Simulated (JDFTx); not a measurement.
# Pa under changes of volume

One of the cells (25.441 Å³/atom); the others are scaled copies at fixed shape and fractional positions:

```
Pa
1.0
    -1.97550    1.97550    1.62972
     1.97550   -1.97550    1.62972
     1.97550    1.97550   -1.62972
Pa
1
Direct
  0.00000 0.00000 0.00000
```

| Quantity | Value |
| --- | --- |
| Program | JDFTx 1.7.0 (patched build) |
| Functional | PBE |
| Potentials or basis | unnamed-code-NC-SR-PBE |
| Cutoff | 1143 eV |
| Density cutoff | 4572 eV |
| k mesh | 11 × 11 × 11 |
| Occupations | fermi-dirac, width 0.05 eV |
| Spin | no spin polarisation |

| volume (Å³/atom) | energy over the lowest point (meV/atom) | pressure (GPa) |
| --- | --- | --- |
| 23.944 | 7.23 | 3.3 |
| 24.443 | ? | ? |
| 24.942 | 0.00 | -0.8 |
| 25.441 | 5.58 | -2.6 |
| 25.939 | 16.67 | -4.3 |
| 26.438 | 32.74 | -5.9 |

Problem. What does the run at 24.443 Å³/atom give?

Solution. Energy over the lowest point 0.39 meV/atom; pressure 1.2 GPa.

Worked out: A Birch-Murnaghan fit of order 3 (a polynomial in V^(-2/3)) to the other rows has its minimum at 24.72 Å³/atom with B0 = V·E''(V) = 99 GPa and B' = 3.3 at fixed shape and positions, which overstates the stiffness. It gives 0.35 meV/atom at 24.443 Å³/atom, against the run's 0.39, and -dE/dV = 1.1 GPa, against 1.2.

Energies are extrapolated to zero smearing.

Cost: 6 timed runs behind this (PBE equation of state) needed 4.1 to 5.3 min of wall time each (median 4.8 min), on one thread of Intel Xeon Platinum 8488C (Sapphire Rapids). Launch command: `jdftx -c 1 -i Pa.in -o Pa.out`. The hosts were shared with other jobs, which can slow a run.
